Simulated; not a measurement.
## S-33 NMR of the central transition in SnS

Cell: a computed structure from the Materials Project (it need not be an observed phase).

Space group Pnma (No. 62); a = 11.3920, b = 3.9569, c = 4.5328 Å.

| site | Wyckoff | site symmetry | x | y | z |
| --- | --- | --- | --- | --- | --- |
| Sn | 4c | .m. | 0.6216 | 0.2500 | 0.3695 |
| S | 4c | .m. | 0.3475 | 0.2500 | 0.0106 |

One atom of each set is listed.

Method: Kohn–Sham DFT, r2SCAN, plane waves and PAW, scalar-relativistic, 500 eV cutoff, Γ-centred 3×8×7 k-points, Fermi–Dirac smearing 0.01 eV.

S-33 has I = 3/2 and Q = -69.40 mb (Pyykkö 2018); at 11.7 T its Larmor frequency is ν₀ = 38.3 MHz. Only the quadrupole interaction is simulated: positions count from each site's isotropic chemical shift, and shift anisotropy, dipolar and J coupling are left out.

Simulated pattern of one S site (static powder, Gaussian broadening 5 kHz):

| offset (kHz) | height |
| --- | --- |
| -139.2 | 0 |
| -132.1 | 3 |
| -124.9 | 56 |
| -117.8 | 100 |
| -110.6 | 90 |
| -103.5 | 63 |
| -96.3 | 52 |
| -89.2 | 47 |
| -82.0 | 43 |
| -74.9 | 40 |
| -67.7 | 38 |
| -60.6 | 36 |
| -53.4 | 35 |
| -46.2 | 34 |
| -39.1 | 33 |
| -31.9 | 33 |
| -24.8 | 33 |
| -17.6 | 32 |
| -10.5 | 32 |
| -3.3 | 32 |
| 3.8 | 26 |
| 11.0 | 26 |
| 18.1 | 27 |
| 25.3 | 29 |
| 32.5 | 31 |
| 39.6 | 34 |
| 46.8 | 39 |
| 53.9 | 48 |
| 61.1 | 75 |
| 68.2 | 76 |
| 75.4 | 4 |
| 82.5 | 0 |

Problem. Which |C_Q| and η does the pattern imply?

Solution. The pattern spans 197 kHz before broadening and its centre of gravity is at -36.3 kHz, which fixes P_Q; the places of the horns and steps fix η. That gives P_Q = 7.45 MHz, |C_Q| = 7.45 MHz and η = 0.05. The sign of C_Q can't be read from the pattern.

At S V_zz stands upright on the plane through its three neighbours (within 10°).

Without spin–orbit coupling (the program notes it for Sn) the gradients can shift by some per cent, and by up to a factor of two, as the program warns.

Hardware: 1 thread of Arm Neoverse N1 (aarch64; 36 cores open to the job, memory cap 3.0 GiB, no GPU), a shared host with a load of 0.8 a core. Wall time 2.5 min, CPU time 2.5 min, peak memory 1 GiB.
